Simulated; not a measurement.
Computed with DFT PBE, scalar-relativistic, plane waves, PAW. All cells share a 420 eV cutoff and Γ-centred k meshes spaced at most about 0.3 Å⁻¹ (about 0.25 or finer for metals, 2π included). No spin polarisation.

Each guess is relaxed in cell and atoms at zero pressure, on a coarse mesh first where it starts far from rest and then on a converged one. The steps can't lower the symmetry of the start, but it can rise. Energies are static (0 K, no zero-point motion).

Two unrelaxed guesses for Zr2S:

A.

```xyz
3
Lattice="3.0456 0.0000 0.0000 -1.5228 2.6376 0.0000 0.0000 0.0000 7.5904" Properties=species:S:1:pos:R:3 pbc="T T T"
Zr    0.0000    0.0000    5.7314
Zr    0.0000    0.0000    1.8590
S     0.0000    0.0000    0.0000
```

B.

```xyz
3
Lattice="3.4715 0.0000 0.0000 -1.7357 3.0064 0.0000 0.0000 0.0000 4.7910" Properties=species:S:1:pos:R:3 pbc="T T T"
Zr    0.0000    2.0043    1.1978
Zr    1.7358    1.0021    3.5933
S     0.0000    0.0000    0.0000
```

Task: Where do they end, and which end is lower?

Result: B ends lower, by 1.11 eV/atom. A: P6/mmm at 20.3 Å³/atom → P6/mmm at 23.7 Å³/atom; B: P-3m1 at 16.7 Å³/atom → P-3m1 (anti-cadmium iodide type) at 20.3 Å³/atom. Counting S atoms around Zr (those within 1.25 times the shortest such distance or 1.15 times the sum of covalent radii, 1.27 where that leaves under three), the end of A has Zr 1 and the end of B has Zr 3. End of A. Conventional cell: a = 3.246 Å, c = 7.806 Å. Zr is surrounded by 1 S at 2.35 Å and 7 Zr at 3.11–3.25 Å; S is surrounded by 2 Zr at 2.35 Å. End of B. Conventional cell: a = 3.548 Å, c = 5.599 Å. Zr is surrounded by 3 S at 2.57 Å, 3 Zr at 3.23 Å and 9 Zr at 3.55–3.71 Å; around S lie 6 Zr at 2.57 Å.

Ends held by symmetry can be saddle points. Neither end is the lowest form computed: that has space group Pnnm (No. 58), is reached from a Materials Project cell and lies 31 meV/atom below the better end. Some types were kept out of the candidates beforehand, so the set may lack a known form.
